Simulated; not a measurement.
YbPd, one cell by several methods

```
Yb Pd
1.0
     3.44700    0.00000    0.00000
     0.00000    3.44700    0.00000
     0.00000    0.00000    3.44700
Yb Pd
1 1
Direct
  0.50000 0.50000 0.50000
  0.00000 0.00000 0.00000
```

Atom numbers follow the list: Yb1, Pd2.

The cell is COD entry 1523885, as deposited and not checked against the literature; nothing was relaxed.

Spin polarisation is left out, and whether a magnetic state lies lower isn't shown here. Semilocal functionals without U also describe localised f shells poorly.

No spin–orbit coupling, which matters for the heavy atoms here.

Methods: DFT, PBE, PAW with the program's default frozen-core files, scalar-relativistic; DFT, PBE, all-electron LAPW, scalar-relativistic.

For PAW: a Γ-centred 11×11×11 k mesh, Fermi–Dirac smearing of 0.03 eV, cutoff 420 eV, no spin polarisation. LAPW targets a basis error of 1 meV/atom. The runs share mesh, smearing and spin set-up. Plane-wave (PAW) pressures include the program's estimate of the Pulay term.

Stress and pressure are positive in compression.

Levels count from the Fermi level.

PAW results:

| quantity | PAW |
| --- | --- |
| pressure (GPa) | 3.68 |
| highest filled level at X (eV) | -0.006 |
| lowest empty level at X (eV) | 1.662 |
| highest filled level at M (eV) | -0.141 |
| lowest empty level at M (eV) | 1.737 |

Problem. What does all-electron LAPW give for the same quantities?

Solution. 
```
                      quantity    LAPW
                pressure (GPa)    3.68
highest filled level at X (eV)  -0.007
  lowest empty level at X (eV)   1.664
highest filled level at M (eV)  -0.141
  lowest empty level at M (eV)   1.736
```

Cost: of two timed runs behind this (inputs of 2 atoms), the shorter took 11 s of wall time and the longer 30 s, on one thread (processor not recorded). The program was a development build.
